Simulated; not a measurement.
## LaH₂, a database entry at a rescaled volume

```xyz
3
Lattice="0.0000 2.8425 2.8425 2.8425 0.0000 2.8425 2.8425 2.8425 0.0000" Properties=species:S:1:pos:R:3 pbc="T T T"
La    0.0000    0.0000    0.0000
H     1.4213    1.4213    1.4213
H     4.2638    4.2638    4.2638
```

Level: r2SCAN, no spin polarisation; 500 eV; 10×10×10 Γ-centred mesh; fermi-dirac occupations (width 0.1 eV); the program, fixed geometry.

Is it stable against the elements?

-0.74 eV an atom against the elements' usual phases (free molecules for gases, crystals otherwise, with no correction for O₂ or N₂), so it is bound against them; other compounds may still compete. Relaxing would lower it.

Is the cell too large or too small?

The pressure is -0.6 GPa (compression positive), so with the atoms held at these fractions the cell would first shrink.

What do density and ELF say about some of the short contacts?

La–H at 2.46 Å: least valence density 0.21 e/Å³ and ELF 0.16 there. H–H at 2.84 Å: least valence density 0.07 e/Å³ and ELF 0.06 there. Both are smooth PAW fields, read partly inside the augmentation spheres.

What happens at the Fermi level?

It is a metal, with about 0.94 states/eV a cell as the mean within 0.25 eV of the Fermi level, mostly La d (83 %).

Give the Bader charges.

Bader charges in e: La +1.59, H -0.79. In the mean La gives up most and H takes most.

Origin: a database entry at a rescaled volume. Caveats: f levels without a U or exact exchange are poorly placed.

The run behind this (3 atoms in its input) took 14 s of wall time on one thread (processor not recorded). The command was `dft run input.yaml --threads 1 --pin off --max-ram 2560MiB --backend cpu --events-out ev --progress --plain --runs-dir out`. The program was a development build.
